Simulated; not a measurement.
LaAlGe

**The experiment.** The Crystallography Open Database holds a cell as deposited of tetragonal LaAlGe (space group I4_1md), temperature not stated (1991): a, c = 4.336, 14.828 Å, 23.23 Å³/atom.

Computed with an electronic-structure code (plane waves, PAW, 420 eV cutoff): PBE, scalar-relativistic, no spin polarisation, 10×10×10 k-mesh, Gaussian smearing of 0.05 eV. The datasets are the program's generated set soft_2.

```cif
data_structure
_symmetry_space_group_name_H-M 'P 1'
_symmetry_Int_Tables_number 1
_cell_length_a 8.0444
_cell_length_b 8.0444
_cell_length_c 8.0444
_cell_angle_alpha 148.449
_cell_angle_beta 148.449
_cell_angle_gamma 45.223
_cell_volume 142.08
loop_
_atom_site_label
_atom_site_type_symbol
_atom_site_fract_x
_atom_site_fract_y
_atom_site_fract_z
_atom_site_occupancy
La1 La 0.74940 0.74940 0.00000 1
La2 La 0.49940 0.99940 0.50000 1
Al1 Al 0.33289 0.33289 0.00000 1
Al2 Al 0.08289 0.58289 0.50000 1
Ge1 Ge 0.16602 0.16602 0.00000 1
Ge2 Ge 0.91602 0.41602 0.50000 1
```

The chain of runs began from a cell as deposited in COD, expanded in volume.

The geometry was relaxed with PBE and stays fixed; the gap of the first row includes a band path, the others are on their meshes. A negative pressure means that the level wants a smaller cell.

| level | k-mesh | gap (eV) | P (GPa) | f electrons (Löwdin) | rough cost (core-min) |
| --- | --- | --- | --- | --- | --- |
| PBE | 10×10×10 | metal | 0.0 | 0.15 | – |
| r²SCAN | 10×10×10, 500 eV | metal | -0.5 | 0.14 | 2.4 |
| LDA | 10×10×10 | metal | -4.5 | 0.16 | 1 |
| PBE with spin–orbit coupling | 10×10×10 | metal | 0.0 | 0.15 | 10 |

(1) What do the gap and the pressure become under PBEsol (10×10×10)?

Answer:

(1) Gap zero (metallic), pressure -2.6 GPa; cost about 60 core-seconds.

**Reading the ladder.**

To first order a pressure P at this geometry moves the equilibrium volume by ΔV/V ≈ P/B0, with B0 = 69 GPa from PBE's equation of state: r²SCAN −0.46/69.1 = −0.7 %, about 23.5 Å³/atom; PBEsol −2.65/69.1 = −3.8 %, about 22.8 Å³/atom; LDA −4.47/69.1 = −6.5 %, about 22.1 Å³/atom (from 23.68). These are estimates, not relaxations, and those over 6 % overshoot where the cell shrinks, since it stiffens.

The database's cell has 23.23 Å³/atom; among these estimates r²SCAN comes closest.

The pressures rise from LDA over PBEsol to PBE. The gradient terms favour an uneven density and so weaken the binding; PBEsol's are smaller than PBE's, and LDA has none.

**Against experiment.** PBE gives 4.374, 14.852 Å and 23.68 Å³/atom, +1.9 % in volume (+0.6 % in length) from the database's cell. PBE usually overestimates volumes by a few per cent.

Pressures are a third of the stress tensor's trace; costs are rough, on shared cores (Arm Neoverse V2).

LaAlGe stays metallic at every level, including with spin–orbit coupling. Trivalent La supplies enough electrons to balance a three-connected Al–Ge network formally, but overlap between La 5d and network p states probably prevents a gap. The small f count fits an essentially empty La 4f shell, with the remainder coming from hybridisation and orbital overlap in the projection. It barely changes between functionals, so the spread in pressure gives no sign of a change in La valence.

PBE's excess volume is anisotropic: a is overestimated clearly more than c, so the mismatch lies mainly in the basal plane, which the pressures alone cannot reveal.

Spin–orbit coupling leaves the pressure unchanged at the printed precision, but this does not make it unimportant for the electronic structure. In this polar lattice it can split bands away from special momenta, and LaAlGe is known as a Weyl semimetal. The label "metal" is compatible with that but neither locates band crossings nor establishes their topology.
